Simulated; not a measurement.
Polymorphs and borrowed structures of Cs2PdBr6

Cs2PdBr6 was placed in 5 structures, taken from a database of computed structures, borrowed from other compounds or built from prototypes, and relaxed with PBEsol and then r2SCAN+rVV10 in a plane-wave code, symmetry kept. Energies are static, from a final single point; gaps are the least over its mesh and special points. Computed values for non-magnetic cells; some structures come from databases, others from prototypes and may be hypothetical.

| start | ends in | volume (Å³/atom) | energy, r2SCAN+rVV10 (meV/atom) | gap, r2SCAN+rVV10 (eV) | shaken (PBEsol) |
| --- | --- | --- | --- | --- | --- |
| K2TiF6 type (No. 164) | P-3m1 | 32.93 | 49 | 0.94 | not tested |
| database cell Fm-3m (9 atoms) | Fm-3m | 32.68 | 0 | 0.74 | not tested |
| K2ReF6 type (No. 164) | P-3m1 | 32.80 | 49 | 0.92 | not tested |
| Li2ZrF6 type (No. 162) | P-31m | 40.03 | 214 | 1.16 | not tested |
| Nd2SO6 type (No. 121) | I-42m | 46.45 | 415 | 0.22 | not tested |

Energies count from the lowest cell; the last column tells what a randomly displaced small cell does when relaxed without symmetry, which tests only the distortions that fit it.

Of the symmetric cells the lowest is the one started from database cell Fm-3m (9 atoms), which ends in Fm-3m (No. 225), 49 meV an atom below the next (K2TiF6 type (No. 164)). Other structures, not tried here, could lie lower.

The start from K2ReF6 type (No. 164) relaxes into the same structure as K2TiF6 type (No. 164).

The cells in order of energy (the first three):
- database cell Fm-3m (9 atoms): Fm-3m, 32.68 Å³ an atom. Around Cs lie 12 Br at 3.74 Å; around Pd lie 6 Br at 2.49 Å; around Br lie 1 Pd at 2.49 Å and 4 Cs at 3.74 Å.
- K2TiF6 type (No. 164): P-3m1, 32.93 Å³ an atom. Cs is surrounded by 12 Br at 3.69–3.94 Å; Pd is surrounded by 6 Br at 2.49 Å; Br is surrounded by 1 Pd at 2.49 Å and 4 Cs at 3.69–3.94 Å.
- Li2ZrF6 type (No. 162): P-31m, 40.03 Å³ an atom. Cs has 6 Br at 3.55 Å; Pd has 6 Br at 2.48 Å; Br has 1 Pd at 2.48 Å and 2 Cs at 3.55 Å.

The lowest symmetric cell:
```
CELL_PARAMETERS angstrom
0.00000 5.27838 5.27838
5.27838 0.00000 5.27838
5.27838 5.27838 0.00000
ATOMIC_POSITIONS crystal
Cs 0.25000 0.25000 0.25000
Cs 0.75000 0.75000 0.75000
Pd 0.00000 0.00000 0.00000
Br 0.76383 0.23617 0.23617
Br 0.23617 0.76383 0.76383
Br 0.23617 0.76383 0.23617
Br 0.76383 0.23617 0.76383
Br 0.23617 0.23617 0.76383
Br 0.76383 0.76383 0.23617
```

The runs are scalar-relativistic, without spin-orbit coupling.

For some runs the program warns that the potential is rough where the density is thin, which bears on the empty states there.

Wall times with 9 atoms in the input: r2SCAN+rVV10 single point (5 runs), 17 to 75 s each; PBEsol relaxation (5 runs), 9.9 s to 4.5 min each; r2SCAN+rVV10 relaxation (5 runs), 36 s to 5.7 min each. They ran on 4 threads of Arm Neoverse V1 or Arm Neoverse V2. Launch command: `dft run input.yaml --threads 4 --pin off --max-ram 4608MiB --backend cpu --events-out ev --progress --plain --runs-dir out`. This isn't a like-for-like benchmark. The hosts were shared, and the program was a development build.
